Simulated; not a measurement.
Input and command of a calculation (plane waves; scalar-relativistic PAW potentials unless the input names others):

```yaml
crystal:
  lattice:
    - [0.0, 3.1101902585, 3.1101902585]
    - [3.1101902585, 0.0, 3.1101902585]
    - [3.1101902585, 3.1101902585, 0.0]
  atoms:
    - { symbol: Ge, position: [0.25, 0.25, 0.25] }
    - { symbol: Sn, position: [0.0, 0.0, 0.0] }
basis:
  ecutwfc: 420
kpoints:
  mp_grid: { grid: [12, 12, 12] }
hamiltonian:
  xc: pbe
scf:
  occupations: { method: fermi_dirac, width: 1.0 }
  max_iter: 75
output:
  forces: true
  eigenvalues: true
  stress: true
```

```bash
dft run input.yaml --threads 1 --pin off --max-ram 2560MiB --backend cpu --events-out ev --progress --plain --runs-dir out
```

Abridged log:
```
Basis set: ecut = 420 eV, 1243 PW (Γ), exchange–correlation on 60×60×60 points (8 copies of the dense FFT grid, shifted against one another)
Bands: 27, of which v1, the nominal top of the filled ones, is band 14 counted from 1 (13 counted from 0)
Symmetry: 24 space group operations
k-points: 72 of 1728 (time reversal used)
SCF iter   1: F=—  HF=-10320.365639 eV  |F-HF|=—  |Δ(HF+E_count)|=         —  Δρ=6.07e-3  dr2=3.10e-2  ethr=1.77e-3  ⟨swp⟩=6.6  Hψ=9068  notcnv=0
SCF iter   2: F=—  HF=-10320.363518 eV  |F-HF|=—  |Δ(HF+E_count)|=   2.12e-3  Δρ=4.23e-3  dr2=1.67e-2  ethr=1.11e-4  ⟨swp⟩=1.1  Hψ=2540  notcnv=0
SCF iter   3: F=—  HF=-10320.364182 eV  |F-HF|=—  |Δ(HF+E_count)|=   6.64e-4  Δρ=1.68e-3  dr2=2.38e-3  ethr=5.98e-5  ⟨swp⟩=2.1  Hψ=3018  notcnv=0
SCF iter   4: F=—  HF=-10320.364150 eV  |F-HF|=—  |Δ(HF+E_count)|=   3.19e-5  Δρ=9.00e-4  dr2=6.78e-4  ethr=8.50e-6  ⟨swp⟩=2.0  Hψ=2452  notcnv=0
SCF iter   5: F=—  HF=-10320.364675 eV  |F-HF|=—  |Δ(HF+E_count)|=   5.25e-4  Δρ=3.98e-4  dr2=1.34e-4  ethr=2.42e-6  ⟨swp⟩=3.0  Hψ=3857  notcnv=0
SCF iter   6: F=—  HF=-10320.364792 eV  |F-HF|=—  |Δ(HF+E_count)|=   1.17e-4  Δρ=2.09e-4  dr2=1.43e-5  ethr=4.78e-7  ⟨swp⟩=2.0  Hψ=3408  notcnv=0
SCF iter   7: F=—  HF=-10320.364796 eV  |F-HF|=—  |Δ(HF+E_count)|=   4.10e-6  Δρ=4.27e-5  dr2=8.28e-7  ethr=5.12e-8  ⟨swp⟩=2.0  Hψ=3308  notcnv=0
SCF iter   8: F=-10320.364798 eV  HF=-10320.364798 eV  |F-HF|=3.88e-8  |Δ(HF+E_count)|=   1.63e-6  Δρ=7.16e-6  dr2=2.01e-8  ethr=3.57e-10  ⟨swp⟩=4.8  Hψ=8862  notcnv=0
SCF 1 converged in 8 iterations: F = -10320.364798 eV  dr2 = 2.01e-8
SCF converged after 8 iterations
Free energy (F): -10320.364798 eV
Harris-Foulkes:  -10320.364798 eV  (|F-HF|=3.88e-8)
Internal energy: -10317.285380 eV  (E = F + TS)
E sigma→0 (E₀):  -10318.825089 eV
Entropy (-TS):   -3.079418 eV (-1539.709 meV/atom)
Fermi energy:    7.314012 eV
--- Forces (eV/Å), atoms counted from 1 ---
  atom   1  Ge     0.00000000     0.00000000     0.00000000
  atom   2  Sn     0.00000000     0.00000000     0.00000000
--- Stress (GPa, compression-positive) ---
        4.711201       0.000000       0.000000
        0.000000       4.711201       0.000000
        0.000000       0.000000       4.711201
  P = ⅓ Tr σ = 4.7112 GPa (47.112 kbar)
```

Task: What should be changed?

Result: The fault is a smearing of electronvolts (scf.occupations: {"method": "gaussian", "width": 0.1} → {"method": "fermi_dirac", "width": 1.0}, the first being the value of the sound run). Setting it back cures it. The run converged all the same, with an energy at zero smearing 157 meV/atom above the reference's, pressure 4.71 GPa, largest force 0.000 eV/Å, no gap on the mesh, so convergence alone doesn't show that an input is right. A reference run on usual settings, whose relaxation ended at this geometry, converged, and the end of its own relaxation has pressure -0.09 GPa, largest force 0.000 eV/Å, no gap on the mesh.

Time: 5.4 s on 1 thread of Intel(R) Xeon(R) 6975P-C (Granite Rapids), with other jobs on the host, peak memory 0.47 GiB.